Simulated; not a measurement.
Theory: DFT PBE, scalar-relativistic, plane waves, PAW. Settings: cutoff 420 eV, Γ-centred meshes spaced at most about 0.3 Å⁻¹, and about 0.25 Å⁻¹ or finer for metals (2π included), Gaussian smearing. No spin polarisation in the final relaxations.

These are static total energies at zero pressure. Lower structures may exist.

Problem. Which of these relaxed structures of GaGeTe is the lowest in energy?
A.

Space group R-3m:H (No. 166). a = 4.119 Å, b = 4.119 Å, c = 37.491 Å, α = 90.00°, β = 90.00°, γ = 120.00°
```tsv
atom	site	symmetry	x	y	z
Ga	6c	3m	0.3333	0.6667	0.9233
Ge	6c	3m	0.3333	0.6667	0.9892
Te	6c	3m	0.3333	0.6667	0.7772
```

B.

Space group P4/mmm (No. 123). a = 3.763 Å, b = 3.763 Å, c = 5.654 Å, α = 90.00°, β = 90.00°, γ = 90.00°
| atom | site | symmetry | x | y | z |
| --- | --- | --- | --- | --- | --- |
| Ga | 1a | 4/mmm | 0.0000 | 0.0000 | 0.0000 |
| Ge | 1c | 4/mmm | 0.5000 | 0.5000 | 0.0000 |
| Te | 1d | 4/mmm | 0.5000 | 0.5000 | 0.5000 |

C.

Space group P4/mmm (No. 123). a = 4.133 Å, b = 4.133 Å, c = 5.959 Å, α = 90.00°, β = 90.00°, γ = 90.00°
```csv
atom,site,symmetry,x,y,z
Ga,1d,4/mmm,0.5000,0.5000,0.5000
Ge,1a,4/mmm,0.0000,0.0000,0.0000
Te,1c,4/mmm,0.5000,0.5000,0.0000
```

D.

Space group P4mm (No. 99). a = 3.701 Å, b = 3.701 Å, c = 6.276 Å, α = 90.00°, β = 90.00°, γ = 90.00°
```csv
atom,site,symmetry,x,y,z
Ga,1b,4mm,0.5000,0.5000,0.7867
Ge,1a,4mm,0.0000,0.0000,0.9490
Te,1a,4mm,0.0000,0.0000,0.5193
```

Solution. A. It has space group R-3m (No. 166); the next, D, with space group P4mm (No. 99), lies 0.40 eV/atom higher. Counting Ge or Te atoms around Ga (for each partner element, those within 1.25 times its shortest distance or 1.15 times the sum of covalent radii, where it is the nearest in units of that sum or under 1.3), the lowest has Ga 4 and the next has Ga 8. The lowest holds Ge–Ge nets (shortest 2.51 Å); in the next the shortest Ge–Ge distance is 3.70 Å.

Weakly bound directions are ill-defined at this level, which has no dispersion term (R-3m, P4mm), and this can change margins and order among such cells. These runs have no spin–orbit coupling, which can matter for Te. In P4mm, P4/mmm at 26.7 Å³/atom, P4/mmm at 33.9 Å³/atom an odd number of electrons in the primitive cell allows no gap without spin; a larger cell or a magnetic state could open one. A magnetic state wasn't ruled out in cells without spin, among them P4mm, P4/mmm at 26.7 Å³/atom, P4/mmm at 33.9 Å³/atom. The R-3m cell at 30.6 Å³/atom was relaxed from a Materials Project cell. Cells relaxed within their symmetry can be saddle points. Some structure types and database cells were kept out of the candidates from the start, so a known form may be missing.

Run times: 4 of the runs behind this (PBE cell relaxation; inputs of 3 to 6 atoms) took 84 s to 3.7 min of wall time each, on one thread of Intel Xeon Platinum 8259CL (Skylake/Cascade Lake). Launch command: `dft run input.yaml --threads 1 --pin off --max-ram 2560MiB --backend cpu --events-out ev --progress --plain --runs-dir out`. The hosts were shared, and the program was a development build.
